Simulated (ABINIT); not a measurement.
# Cu (Fm-3m) in ABINIT: a series of runs, part 3 of 3

ABINIT 10.8.3 (patched build).

## (6) Band structure, PBEsol

Input file run.abi:

```
# Datasets: ground state, then fixed potential
ndtset 2

# Pseudopotentials
pp_dirpath "./"
pseudos "Cu.upf"

# Structure
acell 2.556191014 2.556191014 2.556191014 Angstrom
rprim
     0.0000000000     0.7071067812     0.7071067812
     0.7071067812     0.0000000000     0.7071067812
     0.7071067812     0.7071067812     0.0000000000
ntypat 1
znucl 29
natom 1
typat 1
xred
     0.0000000000     0.0000000000     0.0000000000

# Plane-wave basis
ecut 46.0

# Exchange and correlation
ixc -116133

# Bands and occupations
occopt 3
tsmear 0.05 eV

# SCF cycle
nstep 100

# Output
iomode 3
prtwf 0
prteig 0
prtebands 0
prtden1 1

# Dataset 1
kptopt1 1
ngkpt1 13 13 13
nshiftk1 1
shiftk1 0.0 0.0 0.0
nband1 14
tolvrs1 1.0e-10

# Dataset 2: bands along G-X-W-K-G-L-U-W-L-K
iscf2 -2
getden2 1
nband2 18
nbdbuf2 2
tolwfr2 1.0e-12
kptopt2 -9
ndivsm2 6
prteig2 1
kptbounds2
     0.0000000000     0.0000000000     0.0000000000
     0.5000000000     0.0000000000     0.5000000000
     0.5000000000     0.2500000000     0.7500000000
     0.3750000000     0.3750000000     0.7500000000
     0.0000000000     0.0000000000     0.0000000000
     0.5000000000     0.5000000000     0.5000000000
     0.6250000000     0.2500000000     0.6250000000
     0.5000000000     0.2500000000     0.7500000000
     0.5000000000     0.5000000000     0.5000000000
     0.3750000000     0.3750000000     0.7500000000
```

Potentials or basis: PseudoDojo NC SR PBEsol v0.4.1 standard.

Command:

```console
$ abinit run.abi > log 2>&1
```

run.abo:

```text
.Version 10.8.3 of ABINIT
 DATASET    1 : space group Fm -3 m (#225); Bravais cF (face-center cubic)
================================================================================
 Values of the parameters that define the memory need for DATASET  1.
     intxc =       0    ionmov =       0      iscf =       7    lmnmax =       6
     lnmax =       6     mgfft =      30  mpssoang =       3    mqgrid =    3001
     natom =       1  nloc_mem =       1    nspden =       1   nspinor =       1
    nsppol =       1      nsym =      48    n1xccc =    2501    ntypat =       1
    occopt =       3   xclevel =       2
       mpw =        1219          nfft =       27000          nkpt =          84
================================================================================
================================================================================

 DATASET    2 : space group Fm -3 m (#225); Bravais cF (face-center cubic)
================================================================================
 Values of the parameters that define the memory need for DATASET  2.
     intxc =       0    ionmov =       0      iscf =      -2    lmnmax =       6
     lnmax =       6     mgfft =      30  mpssoang =       3    mqgrid =    3001
     natom =       1  nloc_mem =       1    nspden =       1   nspinor =       1
    nsppol =       1      nsym =      48    n1xccc =    2501    ntypat =       1
    occopt =       3   xclevel =       2
       mpw =        1239          nfft =       27000          nkpt =         103
================================================================================
================================================================================

--------------------------------------------------------------------------------
------------- Echo of variables that govern the present computation ------------
--------------------------------------------------------------------------------
 -outvars: echo values of preprocessed input variables --------
            acell      4.8305009420E+00  4.8305009420E+00  4.8305009420E+00 Bohr
              amu      6.35460000E+01
             ecut      4.60000000E+01 Hartree
           getden1          0
           getden2          1
             iscf1          7
             iscf2         -2
                       outvar_i_n : Printing only first  50 k-points.
              ixc     -116133
           jdtset        1    2
                       outvar_i_n : Printing only first  50 k-points.
           kptopt1          1
           kptopt2         -9
         kptrlatt       13    0    0      0   13    0      0    0   13
          kptrlen1     6.27965122E+01
          kptrlen2     3.00000000E+01
            natom           1
            nband1         14
            nband2         18
           nbdbuf1          0
           nbdbuf2          2
           ndtset           2
           ndivsm1          0
           ndivsm2          6
            ngfft          30      30      30
             nkpt1         84
             nkpt2        103
            nstep         100
             nsym          48
           ntypat           1
                       prtocc : prtvol=0, do not print more k-points.
           occopt           3
        prtebands           0
           prteig1          0
           prteig2          1
            prtwf           0
            rprim      0.0000000000E+00  7.0710678120E-01  7.0710678120E-01
                       7.0710678120E-01  0.0000000000E+00  7.0710678120E-01
                       7.0710678120E-01  7.0710678120E-01  0.0000000000E+00
           shiftk1     0.00000000E+00  0.00000000E+00  0.00000000E+00
           shiftk2     5.00000000E-01  5.00000000E-01  5.00000000E-01
[... 197 lines left out ...]
  2.5176E-01  2.5176E-01  2.8249E-01  2.8310E-01  1.1852E+00  1.2657E+00
  1.2657E+00  1.2781E+00  1.3833E+00  1.3941E+00  1.3941E+00  1.5215E+00
[... 693 lines left out ...]
 Non-SCF case, kpt  102 (  0.38750  0.38750  0.72500), residuals and eigenvalues=
  5.23E-13  8.15E-13  2.19E-13  1.30E-13  5.85E-13  9.26E-14  7.96E-13  7.59E-13
  4.03E-13  1.03E-13  4.00E-13  2.98E-13  8.42E-14  2.21E-13  8.56E-13  7.89E-13
  7.76E-13  2.33E-05
 -3.7647E+00 -2.2065E+00 -2.2058E+00 -2.2045E+00  2.0657E-01  2.1393E-01
  2.5510E-01  2.8464E-01  3.0080E-01  5.1853E-01  5.4596E-01  6.6545E-01
  9.2987E-01  1.0730E+00  1.4672E+00  1.6606E+00  1.6991E+00  1.8232E+00
 Non-SCF case, kpt  103 (  0.37500  0.37500  0.75000), residuals and eigenvalues=
  7.60E-13  5.65E-13  2.92E-13  8.23E-13  3.69E-13  7.12E-13  3.84E-13  2.89E-13
  8.71E-13  3.33E-13  2.49E-13  9.66E-13  3.96E-13  8.18E-14  2.66E-13  6.71E-13
  8.81E-12  3.04E-05
 -3.7647E+00 -2.2065E+00 -2.2057E+00 -2.2046E+00  2.0337E-01  2.1174E-01
  2.6028E-01  2.8786E-01  3.0181E-01  5.1716E-01  5.6894E-01  6.4625E-01
  9.1338E-01  1.0672E+00  1.4189E+00  1.6920E+00  1.7371E+00  1.8439E+00

--- !ResultsGS
iteration_state: {dtset: 2, }
comment   : Summary of ground state results
lattice_vectors:
- [  0.0000000,   3.4156800,   3.4156800, ]
- [  3.4156800,   0.0000000,   3.4156800, ]
- [  3.4156800,   3.4156800,   0.0000000, ]
lattice_lengths: [   4.83050,    4.83050,    4.83050, ]
lattice_angles: [ 60.000,  60.000,  60.000, ] # degrees, (23, 13, 12)
lattice_volume:   7.9700586E+01
convergence: {deltae:  0.000E+00, res2:  0.000E+00, residm:  9.997E-13, diffor:  0.000E+00, }
etotal    :  -1.89458084E+02
entropy   :   0.00000000E+00
fermie    :   3.66983333E-01
cartesian_stress_tensor: null
pressure_GPa: null
xred      :
- [  0.0000E+00,   0.0000E+00,   0.0000E+00, Cu]
cartesian_forces: null
force_length_stats: {min: null, max: null, mean: null, }
...

 Integrated electronic density in atomic spheres:
 ------------------------------------------------
 Atom  Sphere_radius  Integrated_density
    1        2.00000         17.34400512
================================================================================

 ----iterations are completed or convergence reached----

 Mean square residual over all n,k,spin=   39.864E-14; max=  99.969E-14
 reduced coordinates (array xred) for    1 atoms
       0.000000000000      0.000000000000      0.000000000000

 cartesian coordinates (angstrom) at end:
    1      0.00000000000000     0.00000000000000     0.00000000000000
 length scales=  4.830500941967  4.830500941967  4.830500941967 bohr
              =  2.556191014000  2.556191014000  2.556191014000 angstroms
 Eigenvalues (hartree) for nkpt= 103  k points:
 kpt#   1, nband= 18, wtk=  1.00000, kpt=  0.0000  0.0000  0.0000 (reduced coord)
  -3.76537   -2.20338   -2.20338   -2.20338    0.01219    0.25139    0.25139    0.25139
   0.28292    0.28292    1.19108    1.28489    1.28489    1.28489    1.37416    1.37416
   1.37416    1.51635
 kpt#   2, nband= 18, wtk=  1.00000, kpt=  0.0294  0.0000  0.0294 (reduced coord)
  -3.76536   -2.20341   -2.20339   -2.20339    0.01374    0.25091    0.25176    0.25176
   0.28249    0.28310    1.18522    1.26574    1.26574    1.27812    1.38333    1.39412
   1.39412    1.52151
 kpt#   3, nband= 18, wtk=  1.00000, kpt=  0.0588  0.0000  0.0588 (reduced coord)
  -3.76534   -2.20351   -2.20343   -2.20343    0.01837    0.24951    0.25288    0.25288
   0.28122    0.28361    1.17039    1.22886    1.22886    1.26043    1.40807    1.43340
   1.43340    1.51983
 kpt#   4, nband= 18, wtk=  1.00000, kpt=  0.0882  0.0000  0.0882 (reduced coord)
  -3.76531   -2.20367   -2.20349   -2.20349    0.02604    0.24723    0.25473    0.25473
   0.27919    0.28444    1.15135    1.18863    1.18863    1.23661    1.44354    1.47241
   1.47749    1.47749
 kpt#   5, nband= 18, wtk=  1.00000, kpt=  0.1176  0.0000  0.1176 (reduced coord)
[... 381 lines left out ...]
   0.30090    0.46898    0.52457    0.75766    0.97343    1.08832    1.55660    1.56789
   1.61660    1.82714
 kpt# 101, nband= 18, wtk=  1.00000, kpt=  0.4000  0.4000  0.7000 (reduced coord)
  -3.76471   -2.20651   -2.20567   -2.20447    0.20830    0.21705    0.25062    0.28009
   0.30060    0.49612    0.53419    0.70615    0.95000    1.08002    1.51653    1.61714
   1.65357    1.81926
 kpt# 102, nband= 18, wtk=  1.00000, kpt=  0.3875  0.3875  0.7250 (reduced coord)
  -3.76470   -2.20646   -2.20580   -2.20454    0.20657    0.21393    0.25510    0.28464
   0.30080    0.51853    0.54596    0.66545    0.92987    1.07298    1.46725    1.66064
   1.69908    1.82316
 kpt# 103, nband= 18, wtk=  1.00000, kpt=  0.3750  0.3750  0.7500 (reduced coord)
  -3.76469   -2.20654   -2.20574   -2.20461    0.20337    0.21174    0.26028    0.28786
   0.30181    0.51716    0.56894    0.64625    0.91338    1.06725    1.41895    1.69204
   1.73705    1.84387

== END DATASET(S) ==============================================================
================================================================================

 -outvars: echo values of variables after computation  --------
            acell      4.8305009420E+00  4.8305009420E+00  4.8305009420E+00 Bohr
           etotal1    -1.8945808387E+02
            fcart1    -0.0000000000E+00 -0.0000000000E+00 -0.0000000000E+00
            rprim      0.0000000000E+00  7.0710678120E-01  7.0710678120E-01
                       7.0710678120E-01  0.0000000000E+00  7.0710678120E-01
                       7.0710678120E-01  7.0710678120E-01  0.0000000000E+00
           strten1     2.3641463650E-04  2.3641463650E-04  2.3641463650E-04
                       0.0000000000E+00  0.0000000000E+00  0.0000000000E+00
 Calculation completed.
```

Hardware: 1 thread of Arm Neoverse V1, shared host.

What came out:

- Free energy: -5155.4171 eV
- Pressure: -7.0 GPa
- Band gap on the k mesh: none (metal or under the smearing width)
- Valence electrons inside the program's atomic spheres: Cu 17.34 (radii [1.0584] Å)

Levels at the corners of the path, in eV from the Fermi level:
| point | band 7 | band 8 | band 9 | band 10 | band 11 | band 12 |
| --- | --- | --- | --- | --- | --- | --- |
| Γ | -3.15 | -3.15 | -2.29 | -2.29 | 22.42 | 24.98 |
| X | -1.72 | -1.57 | -1.57 | 1.20 | 6.91 | 12.78 |
| W | -3.68 | -2.34 | -1.57 | 5.96 | 5.96 | 8.12 |
| K | -2.90 | -2.15 | -1.77 | 4.09 | 5.50 | 7.60 |
| Γ | -3.15 | -3.15 | -2.29 | -2.29 | 22.42 | 24.98 |
| L | -3.17 | -1.71 | -1.71 | -1.29 | 3.56 | 20.90 |
| U | -2.90 | -2.15 | -1.77 | 4.09 | 5.50 | 7.60 |
| W | -3.68 | -2.34 | -1.57 | 5.96 | 5.96 | 8.12 |
| L | -3.17 | -1.71 | -1.71 | -1.29 | 3.56 | 20.90 |
| K | -2.90 | -2.15 | -1.77 | 4.09 | 5.50 | 7.60 |

## (7) For comparison

An earlier run on the cell as given: functional PBE; potentials or basis JTH PAW PBE v2.0; cutoff 544 eV; k mesh 13 × 13 × 13; occupations fermi-dirac, width 0.05 eV; no spin polarisation.

* Band gap on the k mesh: none (metal or under the smearing width)
* Valence electrons inside the program's atomic spheres: Cu 17.37 (radii [1.0588] Å)

## (8) Summary

```tsv
task	level	potentials or basis	cutoff (eV)	fine-grid cutoff	gap on the mesh (eV)	pressure (GPa)	V0 of scaled cells (Å³/atom)	B0 (GPa)
band structure	AM05	PseudoDojo NC SR PBEsol v0.4.1 standard	1252	-	none	-7.6	-	-
equation of state	OLYP	JTH PAW PBE v2.0	544	1088.46 eV	-	-	12.04	127
equation of state	RPBE	JTH PAW PBE v2.0	544	1088.46 eV	-	-	12.34	126
band structure	rSCAN	JTH PAW PBE v2.0	653	1251.72 eV	none	-	-	-
band structure	PBEsol	PseudoDojo NC SR PBEsol v0.4.1 standard	1252	-	none	-7.0	-	-
single point	PBE	JTH PAW PBE v2.0	544	1088.46 eV	none	-	-	-
```

Alike in all rows: no spin polarisation; cell as given; k mesh 13 × 13 × 13; smearing fermi-dirac 0.05 eV.

Caveats: the PAW data sets were made with another functional, which shifts forces and pressure a little (some runs); pressures at fixed basis lie under the slope of the energies (some runs); the potentials were made for another functional, which shifts forces and pressure (some runs); totals of a meta-GGA on PAW files have another zero than those of a GGA (some runs).

Total energies depend on the potentials used, so only differences within one code and one set of settings carry meaning.
